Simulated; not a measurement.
Crystal: BaMn2Sb2.

```xyz
5
Lattice="-2.2652 2.2652 6.4719 2.2652 -2.2652 6.4719 2.2652 2.2652 -6.4719" Properties=species:S:1:pos:R:3 pbc="T T T"
Ba    0.0000    0.0000    0.0000
Sb    0.0000    0.0000    4.7085
Sb    0.0000    0.0000    8.2353
Mn    2.2652    0.0000    3.2360
Mn    0.0000    2.2652    3.2360
```

The cell is a database's computed one.

Program: an electronic-structure code. Alike in all runs: task band structure; potentials or basis built-in PAW; spin non-collinear, ferromagnetic start, SOC; cell as given; k mesh 6 × 6 × 6; smearing fermi-dirac 0.05 eV.

Q: Order these runs on this cell by their pressure, lowest first.
A. level r2SCAN; cutoff (eV) 500
B. level LDA; cutoff (eV) 420
C. level PBEsol; cutoff (eV) 420

A: B (-5.3 GPa), C (-2.7 GPa), A (2.6 GPa).

Caveats: only a ferromagnetic start was run, and an antiferromagnetic order may lie lower in energy; the PAW data sets come from PBE, with cores solved anew for the run's functional, which leaves a small shift of forces and pressure; the magnetic or orbital state may not be the lowest (some runs).

Not every run made on this cell is shown here.

Timing: 3 timed runs behind this (inputs of 5 atoms) took 9.5 to 32 min of wall time each, on 2 threads of Intel Xeon at 2.5 GHz (Skylake/Cascade Lake). The hosts were shared with other jobs. The program was a development build.
